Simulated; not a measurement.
**Choice of functional: KF**

```
CELL_PARAMETERS angstrom
3.25895 0.00000 0.00000
0.00000 3.25895 0.00000
0.00000 0.00000 3.25895
ATOMIC_POSITIONS crystal
K 0.00000 0.00000 0.00000
F 0.50000 0.50000 0.50000
```

Atoms are numbered in the order listed.

Conventional cell: a = 3.259 Å, b = 3.259 Å, c = 3.259 Å, α = 90.00°, β = 90.00°, γ = 90.00°. Around K (atom 1) lie 8 F at 2.82 Å. F (atom 2) is surrounded by 8 K at 2.82 Å.

The cell is the one relaxed in the Materials Project (mp-8454), not relaxed further here; entries there can be hypothetical.

One fixed cell is solved with several functionals by full-potential LAPW, scalar-relativistically. A positive pressure means that the functional wants a larger cell.

The runs use a Γ-centred 9×9×9 k mesh, Fermi–Dirac smearing of 0.02 eV, basis error target 0.5 meV/atom, no spin polarisation.

| setting | P (GPa) | gap over the k mesh and a high-symmetry path (eV) | lowest level at Γ above −25 eV, from the valence-band top or, without a gap, the Fermi level (eV) |
| --- | --- | --- | --- |
| LDA | -5.74 | 5.92 | -18.49 |
| PBEsol | -2.48 | 6.11 | -18.77 |
| r²SCAN | -2.65 | 7.15 | -20.03 |
| PBE | -0.01 | 6.27 | -18.89 |

Timing: 4 timed runs behind this (inputs of 2 atoms) needed 6.6 to 8.7 s of wall time each, on one thread (processor not recorded). The program was a development build.
